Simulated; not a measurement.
# Two states of LiMnO2

```
Li Mn O
1.0
    -2.87120    2.87120    4.69623
     2.87120   -2.87120    4.69623
     2.87120    2.87120   -4.69623
Li Mn O
4 4 8
Direct
  0.50000 0.50000 0.00000
  0.50000 0.00000 0.00000
  0.00000 0.50000 0.50000
  0.50000 0.50000 0.50000
  0.00000 0.00000 0.00000
  0.00000 0.50000 0.00000
  0.50000 0.00000 0.50000
  0.00000 0.00000 0.50000
  0.76900 0.25200 0.51700
  0.25200 0.23500 0.48300
  0.23500 0.25200 0.98300
  0.25200 0.76900 0.01700
  0.23100 0.74800 0.48300
  0.74800 0.23100 0.98300
  0.76500 0.74800 0.01700
  0.74800 0.76500 0.51700
```

Level: LDA; 420 eV; 5×5×5 Γ-centred mesh; fermi-dirac occupations (width 0.1 eV); the program, fixed geometry. The cell carries a charge of +1 e on a uniform background.

State A: Mn5 up, Mn6 down, Mn7 up, Mn8 down (collinear spin). State B: Mn5 down, Mn6 up, Mn7 up, Mn8 down (collinear spin).

Question: Which state is lower, and how do they differ?

Answer: State B is lower by 17.7 meV an atom at zero smearing; in free energy at this smearing B lies -16.9 meV an atom from A.

```tsv
state	free energy (meV/atom)	largest moment in a small sphere (μB)	net moment (μB/cell)	gap on mesh (eV)	pressure (GPa)	largest force (eV/Å)
A	16.9	2.98	0.00	metal	n/a	1.51
B	0.0	2.94	0.00	metal	n/a	1.56
```

Origin: a database entry at a rescaled volume. Caveats: semilocal functionals often miss the gap of such magnets; the k mesh is coarse if the cell is a metal; atoms or cell far from equilibrium; charged cell with a uniform background.

Of two timed runs behind this (inputs of 16 atoms), the shorter took 92 s of wall time and the longer 97 s, on 2 threads (processor not recorded). The program was a development build.
